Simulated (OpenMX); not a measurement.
A run of OpenMX 3.8.5 is set up as follows.

File AlBW.dat:

```
System.CurrrentDirectory             ./
System.Name                          AlBW
DATA.PATH                            ./DFT_DATA13
level.of.stdout                      1
level.of.fileout                     0
Species.Number                       3
<Definition.of.Atomic.Species
  W   W7.0-s3p2d2f1          W_PBE13
  Al  Al7.0-s2p2d1           Al_PBE13
  B   B7.0-s2p2d1            B_PBE13
Definition.of.Atomic.Species>

Atoms.Number                         6
Atoms.SpeciesAndCoordinates.Unit     FRAC
<Atoms.SpeciesAndCoordinates
    1  W     0.9095817500    0.0904182500    0.2500000000   6.000  6.000     0.00    0.00    0.00    0.00  0  off
    2  W     0.0904182500    0.9095817500    0.7500000000   6.000  6.000     0.00    0.00    0.00    0.00  0  off
    3  Al    0.3001384700    0.6998615300    0.7500000000   1.500  1.500     0.00    0.00    0.00    0.00  0  off
    4  Al    0.6998615300    0.3001384700    0.2500000000   1.500  1.500     0.00    0.00    0.00    0.00  0  off
    5  B     0.4654847100    0.5345152900    0.7500000000   1.500  1.500     0.00    0.00    0.00    0.00  0  off
    6  B     0.5345152900    0.4654847100    0.2500000000   1.500  1.500     0.00    0.00    0.00    0.00  0  off
Atoms.SpeciesAndCoordinates>

Atoms.UnitVectors.Unit               Ang
<Atoms.UnitVectors
     1.6029803700   -6.9586997800    0.0000000000
     1.6029803700    6.9586997800    0.0000000000
     0.0000000000    0.0000000000    3.1044452500
Atoms.UnitVectors>

scf.XcType                           GGA-PBE
scf.SpinPolarization                 nc
scf.SpinOrbit.Coupling               on
scf.ElectronicTemperature            580.226
scf.energycutoff                     400.0
scf.maxIter                          100
scf.EigenvalueSolver                 band
scf.Kgrid                            7 7 7
scf.Mixing.Type                      rmm-diisk
scf.Init.Mixing.Weight               0.05
scf.Min.Mixing.Weight                0.001
scf.Max.Mixing.Weight                0.3
scf.Mixing.History                   25
scf.Mixing.StartPulay                8
scf.criterion                        1.0e-7
MD.Type                              nomd
Band.dispersion                      on
Band.Nkpath                          12
<Band.kpath
   13   0.000000  0.000000  0.000000    0.263266  0.263266  0.000000  G X
    4   0.263266  0.263266  0.000000    0.000000  0.500000  0.000000  X S
   13   0.000000  0.500000  0.000000    0.000000  0.500000  0.500000  S R
    4   0.000000  0.500000  0.500000    0.263266  0.263266  0.500000  R A
   13   0.263266  0.263266  0.500000    0.000000  0.000000  0.500000  A Z
   13   0.000000  0.000000  0.500000    0.000000  0.000000  0.000000  Z G
    6   0.000000  0.000000  0.000000   -0.500000  0.500000  0.000000  G Y
   12  -0.500000  0.500000  0.000000   -0.263266  0.736734  0.000000  Y X1
   13  -0.263266  0.736734  0.000000   -0.263266  0.736734  0.500000  X1 A1
   12  -0.263266  0.736734  0.500000   -0.500000  0.500000  0.500000  A1 T
   13  -0.500000  0.500000  0.500000   -0.500000  0.500000  0.000000  T Y
    6   0.000000  0.000000  0.500000   -0.500000  0.500000  0.500000  Z T
Band.kpath>
```

Potentials or basis: OpenMX 2013 PBE set, W7.0-s3p2d2f1, Al7.0-s2p2d1, B7.0-s2p2d1, grid cutoff 400 Ry.

Command:

```bash
$ openmx AlBW.dat -nt 1 > AlBW.std
```

Problem. Estimate the net moment.

Solution. 0.00 μB per cell.

Problem. What does it give for the largest force?

Solution. 0.076 eV/Å.

Problem. Estimate the band gap along the path.

Solution. None (metal or under the smearing width).

Forces on the atoms (eV/Å):
```
W    0.000 -0.003  0.000
W    0.000  0.003  0.000
Al   0.000 -0.076  0.000
Al   0.000  0.076  0.000
B    0.000  0.061  0.000
B    0.000 -0.061  0.000
```

Caveat: total energies with and without spin-orbit coupling shouldn't be compared in this program; the basis of atomic orbitals isn't converged, which shifts pressures, moduli and gaps.

The PBE band structure with spin-orbit coupling behind this (6 atoms in its input) took 17 min of wall time on one thread of Arm Neoverse V2. The host was shared, so the time is rough.
